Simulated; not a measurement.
Input and command of a plane-wave DFT calculation:

```yaml
crystal:
  lattice:
    - [0.0, 2.509827671, 2.509827671]
    - [2.509827671, 0.0, 2.509827671]
    - [2.509827671, 2.509827671, 0.0]
  atoms:
    - { symbol: Pd, position: [0.0, 0.0, 0.0], spin: 1.0 }
    - { symbol: S, position: [0.5, 0.5, 0.5] }
basis:
  ecutwfc: 420
kpoints:
  mp_grid: { grid: [6, 6, 6] }
hamiltonian:
  xc: pbe
scf:
  occupations: { method: gaussian, width: 0.1 }
  lower_state_search: "off"
output:
  forces: true
  stress: true
  eigenvalues: true
  populations: true
magnetization:
  spin_polarized: true
```

```bash
dft run input.yaml --threads 1 --pin off --max-ram 2560MiB --backend cpu --events-out ev --progress --plain --runs-dir out
```

Processor: Arm Neoverse V2, 1 thread, on a host shared with other jobs.

**Question.** How long does it run, and how much memory does it take?

**Answer.** About 1.9 s on 1 thread of Arm Neoverse V2 (shared host), peak memory 0.26 GiB. It solves 17 bands at 16 k points (the mesh reduced by the symmetry that the task leaves, which can be less than the crystal's) with about 609 plane waves, in 13 SCF iterations.
